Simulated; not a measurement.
# Sr2RuO4: relaxation and properties

The task, for Sr2RuO4: find the equilibrium cell, compute bands, density of states and charges and compare with the cell as listed.

Method: DFT PBE, scalar-relativistic, plane waves, PAW.

1 further run of the same task is left out (it didn't finish).

**What was measured.**

“Orbital-Degenerate Paramagnetic Metal Sr2MoO4: An Electronic Analogue to Sr2RuO4”, 2000, arxiv:cond-mat/0009470 quotes, for a powder of Sr2RuO4: lattice constant a 3.87073 ± 0.00002 Å; lattice constant c 12.7397 ± 0.0001 Å.

The runs below are set against these values where they give the same quantity.

## Step 1: The structure to begin with

It takes space group I4/mmm (No. 139, tetragonal). Conventional cell: a = 3.871 Å, b = 3.871 Å, c = 12.702 Å, α = 90.00°, β = 90.00°, γ = 90.00°. Around Sr (site symmetry 4mm) lie 9 O at 2.42 to 2.75 Å. Ru (site symmetry 4/mmm) is surrounded by 6 O at 1.94 to 2.07 Å. Around O (site symmetry mmm) lie 2 Ru at 1.94 Å and 4 Sr at 2.68 Å. O (site symmetry 4mm) has 1 Ru at 2.07 Å and 5 Sr at 2.42 to 2.75 Å as nearest neighbours.

Structure file:

```
CELL_PARAMETERS angstrom
-1.93550 1.93550 6.35100
1.93550 -1.93550 6.35100
1.93550 1.93550 -6.35100
ATOMIC_POSITIONS crystal
Sr 0.35380 0.35380 0.00000
Sr 0.64620 0.64620 0.00000
Ru 0.00000 0.00000 0.00000
O 0.50000 0.00000 0.50000
O 0.00000 0.50000 0.50000
O 0.16300 0.16300 0.00000
O 0.83700 0.83700 0.00000
```

The structure comes from the Crystallography Open Database.

## Step 2: Quick check of gap, pressure and forces

input.yaml reads:

```yaml
crystal:
  lattice:
    - [-1.9355, 1.9355, 6.351]
    - [1.9355, -1.9355, 6.351]
    - [1.9355, 1.9355, -6.351]
  atoms:
    - { symbol: Sr, position: [0.3538, 0.3538, 0.0] }
    - { symbol: Sr, position: [0.6462, 0.6462, 0.0] }
    - { symbol: Ru, position: [0.0, 0.0, 0.0], spin: 1.0 }
    - { symbol: O, position: [0.5, 0.0, 0.5] }
    - { symbol: O, position: [0.0, 0.5, 0.5] }
    - { symbol: O, position: [0.163, 0.163, 0.0] }
    - { symbol: O, position: [0.837, 0.837, 0.0] }
basis:
  ecutwfc: 420
kpoints:
  mp_grid: { grid: [6, 6, 6] }
hamiltonian:
  xc: pbe
scf:
  occupations: { method: gaussian, width: 0.1 }
  lower_state_search: "off"
output:
  forces: true
  stress: true
  eigenvalues: true
  populations: true
magnetization:
  spin_polarized: true
```

Launch:

```console
dft run input.yaml --threads 2 --pin off --max-ram 5120MiB --backend cpu --events-out ev --progress --plain --runs-dir out
```

The log of the run, cut to the lines that bear on the results:

```text
[...]
SCF converged after 16 iterations
Magnetization: 0.7962 μB (30.3981 up, 29.6019 down)
Absolute magnetization: 0.8133 μB (∫|ρ↑−ρ↓|, with the PAW one-centre terms)
Spin contamination: 0.0013 ħ² per cell (⟨S²⟩ above its minimum at these occupations)
Per-site moments (μB) at R_I (Å): [(0.0020077577985910724, 0.9997109100000001), (0.002007757798591071, 0.9997109099999995), (0.41648420455515267, 0.79839375), (0.07588666177070291, 0.79839375), (0.07588666177070287, 0.79839375), (0.01526785318660275, 0.854050725), (0.015267853186602688, [...]
Free energy (F): -15241.602197 eV
[...]
E sigma→0 (E₀):  -15241.594668 eV
Entropy (-TS):   -0.015059 eV (-2.151 meV/atom)
[...]
  atom   5  O      0.00000000    -0.00000000    -0.00000000
  atom   6  O      0.00000000     0.00000000     0.04283932
  atom   7  O     -0.00000000     0.00000000    -0.04283932
[...]
--- Stress (GPa, compression-positive) ---
        2.649617       0.000000       0.000000
        0.000000       2.649617       0.000000
        0.000000      -0.000000       3.449736
  P = ⅓ Tr σ = 2.9163 GPa (29.163 kbar)
--- Band table (eV; the first three rows and the last of 60) ---
[...]
--- Löwdin populations: 7 sites ---
  site symbol       q [e]    m [muB]
     0     Sr      8.2958     0.0078
     1     Sr      8.2958     0.0078
     2     Ru     14.8649     0.5205
     3      O      6.8231     0.0985
     4      O      6.8231     0.0985
     5      O      7.1166     0.0236
     6      O      7.1166     0.0236
  spilling = 0.011072 (of n_electrons = 60.000000)
```

Wall time 13 s (2 threads of Arm Neoverse V1, shared host); peak memory 0.47 GiB.

Per atom:

```
atom  moment in the atom's sphere (μB)  Löwdin electrons
 Sr1                              0.00              8.30
 Sr2                              0.00              8.30
 Ru3                              0.42             14.86
  O4                              0.08              6.82
  O5                              0.08              6.82
  O6                              0.02              7.12
  O7                              0.02              7.12
```

The Löwdin counts miss 0.66 of the 60 electrons, which the atomic orbitals do not span, so they are no charges.

The probe gives pressure 2.9 GPa, largest force 0.17 eV/Å, gap on this mesh none (metal). The gap decides the next run's mesh: 14×14×14 points.

(Continued in part 2 of 4.)
